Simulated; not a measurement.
A 6-atom cell of AlOCl started from a crystallographic database, relaxed with r2SCAN+rVV10: 8 runs, each a construction of maximally localised Wannier functions. It is orthorhombic, Pmmn (No. 59); a = 3.143 Å, b = 3.611 Å, c = 7.784 Å in the conventional setting, 14.72 Å³ an atom. Around Al lie 4 O at 1.86–1.98 Å and 2 Cl at 2.29 Å; around Cl lie 2 Al at 2.29 Å; around O lie 4 Al at 1.86–1.98 Å. Calculated for a static, non-magnetic cell.

```yaml
crystal:
  lattice:
    - [3.14256, 0.00000, 0.00000]
    - [0.00000, 3.61078, 0.00000]
    - [0.00000, 0.00000, 7.78406]
  atoms:
    - { symbol: Al, position: [0.00000, 0.50000, 0.10561] }
    - { symbol: Al, position: [0.50000, 0.00000, 0.89439] }
    - { symbol: Cl, position: [0.50000, 0.50000, 0.32043] }
    - { symbol: Cl, position: [0.00000, 0.00000, 0.67957] }
    - { symbol: O, position: [0.50000, 0.50000, 0.95041] }
    - { symbol: O, position: [0.00000, 0.00000, 0.04959] }
```

Windows count from the top of the filled bands; a dash means that no such window was set (without an outer window there is no disentanglement). Rows marked drawn have settings drawn at random (some not listed).

```json
{"functional": "PBE", "SCF mesh": "6×6×4", "trial orbitals": "O s, O p, Cl s, Cl p", "functions": "16", "mesh": "6×4×2", "window (eV)": "–", "frozen (eV)": "–", "settings": "chosen", "Ω total (Å²)": "12.49", "Ω invariant (Å²)": "10.38", "largest spread (Å²)": "0.93", "least projectability": "0.92", "interpolation miss of the model's filled bands (eV, to the nearest computed level)": "0.015"}
{"functional": "PBE", "SCF mesh": "6×6×4", "trial orbitals": "O s, O p, Cl s, Cl p", "functions": "16", "mesh": "4×4×2", "window (eV)": "–", "frozen (eV)": "–", "settings": "chosen", "Ω total (Å²)": "12.32", "Ω invariant (Å²)": "10.21", "largest spread (Å²)": "0.92", "least projectability": "0.92", "interpolation miss of the model's filled bands (eV, to the nearest computed level)": "0.068"}
{"functional": "PBE", "SCF mesh": "6×6×4", "trial orbitals": "O s, O p, Cl s, Cl p", "functions": "16", "mesh": "8×6×4", "window (eV)": "–", "frozen (eV)": "–", "settings": "chosen", "Ω total (Å²)": "12.77", "Ω invariant (Å²)": "10.67", "largest spread (Å²)": "0.96", "least projectability": "0.92", "interpolation miss of the model's filled bands (eV, to the nearest computed level)": "0.004"}
{"functional": "PBE", "SCF mesh": "6×6×4", "trial orbitals": "O p, Cl p", "functions": "12", "mesh": "6×4×2", "window (eV)": "–", "frozen (eV)": "–", "settings": "chosen", "Ω total (Å²)": "12.95", "Ω invariant (Å²)": "12.86", "largest spread (Å²)": "1.34", "least projectability": "0.83", "interpolation miss of the model's filled bands (eV, to the nearest computed level)": "0.014"}
{"functional": "r2SCAN", "SCF mesh": "6×6×4", "trial orbitals": "O s, O p, Cl s, Cl p", "functions": "16", "mesh": "6×4×2", "window (eV)": "–", "frozen (eV)": "–", "settings": "chosen", "Ω total (Å²)": "12.25", "Ω invariant (Å²)": "10.14", "largest spread (Å²)": "0.93", "least projectability": "0.93", "interpolation miss of the model's filled bands (eV, to the nearest computed level)": "0.013"}
{"functional": "r2SCAN", "SCF mesh": "6×6×4", "trial orbitals": "O p, Cl p", "functions": "12", "mesh": "6×4×2", "window (eV)": "–", "frozen (eV)": "–", "settings": "chosen", "Ω total (Å²)": "12.67", "Ω invariant (Å²)": "12.59", "largest spread (Å²)": "1.31", "least projectability": "0.85", "interpolation miss of the model's filled bands (eV, to the nearest computed level)": "0.010"}
{"functional": "PBE", "SCF mesh": "6×6×4", "trial orbitals": "Al s, O p, Cl p (plain search)", "functions": "14", "mesh": "6×4×2", "window (eV)": "-10.0 to +17.9", "frozen (eV)": "-7.0 to +6.7", "settings": "drawn", "Ω total (Å²)": "15.77", "Ω invariant (Å²)": "15.49", "largest spread (Å²)": "1.76", "least projectability": "0.26", "interpolation miss of the model's filled bands (eV, to the nearest computed level)": "0.019"}
{"functional": "PBE", "SCF mesh": "6×6×4", "trial orbitals": "O p, Cl p", "functions": "12", "mesh": "2×2×2", "window (eV)": "–", "frozen (eV)": "–", "settings": "drawn", "Ω total (Å²)": "11.33", "Ω invariant (Å²)": "11.23", "largest spread (Å²)": "1.23", "least projectability": "0.84", "interpolation miss of the model's filled bands (eV, to the nearest computed level)": "0.275"}
```

For O s, O p, Cl s, Cl p with PBE the spread goes 12.32 Å² (4×4×2), 12.49 Å² (6×4×2), 12.77 Å² (8×6×4): finite differences on a coarse mesh understate it.

Run times: 8 timed runs behind this (inputs of 6 atoms) took 4.6 to 12 s of wall time each (median 7.5 s), on 2 threads of AMD EPYC 7R13 (Zen 3). Launch command: `dft run input.yaml --threads 2 --pin off --max-ram 20275MiB --backend cpu --events-out ev --progress --plain --runs-dir out`. The hosts were shared, so the times are rough. The program was a development build.
